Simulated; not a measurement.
A (001) slab of GeP (I4mm (No. 107)), 8 planes, outer planes Ge (top) and P (bottom), with 8 atoms (Ge4P4) in a surface cell of A = 12.720 Å², as cut from the bulk:

```yaml
crystal:
  lattice:
    - [3.56656, 0.00000, 0.00000]
    - [0.00000, 3.56656, 0.00000]
    - [0.00000, 0.00000, 24.07354]
  atoms:
    - { symbol: P, position: [0.00000, 0.00000, 0.31155] }
    - { symbol: Ge, position: [0.50000, 0.50000, 0.33067] }
    - { symbol: P, position: [0.50000, 0.50000, 0.43081] }
    - { symbol: Ge, position: [0.00000, 0.00000, 0.44993] }
    - { symbol: P, position: [0.00000, 0.00000, 0.55007] }
    - { symbol: Ge, position: [0.50000, 0.50000, 0.56919] }
    - { symbol: P, position: [0.50000, 0.50000, 0.66933] }
    - { symbol: Ge, position: [0.00000, 0.00000, 0.68845] }
```

The calculation used an electronic-structure code, DFT PBE, scalar-relativistic, plane waves, PAW. Plane waves to 420 eV, a k mesh through Γ of 10×10×1 on the computed 8-atom cell and Gaussian smearing (0.10 eV); no spin polarisation. The cell repeats along c with a dipole correction in the vacuum.

Against the same 8 atoms in the bulk, the slab as cut lies 1.460 eV higher and the relaxed slab 1.326 eV higher.

**Question.** Work out the surface energy before and after relaxation.

**Answer.** The slab has two faces, so γ = (E_slab − N·E_bulk)/(2A), the mean of both. As cut: 1.460/(2 × 12.720) = 0.0574 eV/Å², and 1 eV/Å² = 16.02 J/m², so γ = 0.92 J/m². Relaxed: 1.326/(2 × 12.720) = 0.0521 eV/Å² = 0.84 J/m². Relaxation recovers 9 % of the cost of cutting.

**Question.** What is the ideal work of this cut, per area?

**Answer.** Griffith's ideal work is 2γ: 1.84 J/m² if the new faces stay rigid, 1.67 J/m² if they relax. Other cuts parallel to this plane can cost less. One thickness was run, 8 planes, so γ can still shift with it.

Wall-clock times, where recorded: PBE single point (2 runs, 2 to 8 atoms), 12 to 21 s each on one thread (processor not recorded); PBE cell relaxation (2 atoms), 27 s on 4 threads of Intel Xeon at 2.3 GHz; PBE relaxation (8 atoms), 2.9 min on one thread (processor not recorded). Each time covers all that its run computed. Some hosts were shared, and the program was a development build.
